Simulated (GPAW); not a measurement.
Runs of GPAW 26.7.0 on KF (Carobbiite). The structure is cubic, space group Fm-3m (No. 225). Conventional cell: a = 5.344 Å, b = 5.344 Å, c = 5.344 Å, α = 90.00°, β = 90.00°, γ = 90.00°. K (site symmetry m-3m) is surrounded by 6 F at 2.67 Å. F (site symmetry m-3m) is surrounded by 6 K at 2.67 Å. 

```csv
task,level,potentials or basis,cell,k mesh,cutoff (eV),smearing,maxiter,optimizer,fmax,max steps,target pressure,gap on the mesh (eV),pressure (GPa)
relaxation of cell and atoms,PBEsol,"PAW data sets generated in the run's folder for this functional, pw",relaxed to 30 GPa,9 × 9 × 9,800,fermi-dirac 0.05 eV,150,BFGS,0.02 eV/Å,60,30 GPa,(a),30.0
relaxation of cell and atoms,PBEsol,"PAW data sets generated in the run's folder for this functional, pw",relaxed to 10 GPa,9 × 9 × 9,800,fermi-dirac 0.05 eV,150,BFGS,0.02 eV/Å,60,10 GPa,7.28,9.9
dielectric tensor,LDA,"the program's PAW data sets (release 1.2.1) made for this functional, pw",as given,7 × 7 × 7,600,fermi-dirac 0.001 eV,150,-,-,-,-,5.80,-
relaxation of cell and atoms,PBEsol+D3(BJ),"PAW data sets generated in the run's folder for this functional, pw",relaxed,9 × 9 × 9,800,fermi-dirac 0.05 eV,150,BFGS,0.02 eV/Å,60,-,6.49,-0.1
single point,LDA,"the program's PAW data sets (release 1.2.1) made for this functional, pw",as given,7 × 7 × 7,600,fermi-dirac 0.05 eV,120,-,-,-,-,5.80,-3.6
```

Alike in all rows: no spin polarisation.

**Question.** Fill in the values left out.

**Answer.** (a) 7.76.

Caveats: the real-space grid changes only in steps as the cell moves (some runs); an odd mesh through Γ misses points on the zone boundary, where band edges often lie (some runs); the long-wavelength limit can be off by a per cent or two (some runs); the cutoff is short for stress and forces, so pressures can be off by a GPa or more (some runs).

Cost: 5 timed runs behind this (inputs of 2 atoms) needed 10 s to 3.6 min of wall time each (median 42 s), on one thread of Arm Neoverse V1 or Intel Xeon 6975P-C (Granite Rapids). Of these: LDA single point, 10 s; PBEsol cell relaxation (2 runs), 41 to 42 s each; PBEsol+D3(BJ) cell relaxation, 70 s. This isn't a like-for-like benchmark. The hosts were shared with other jobs, which can slow a run.
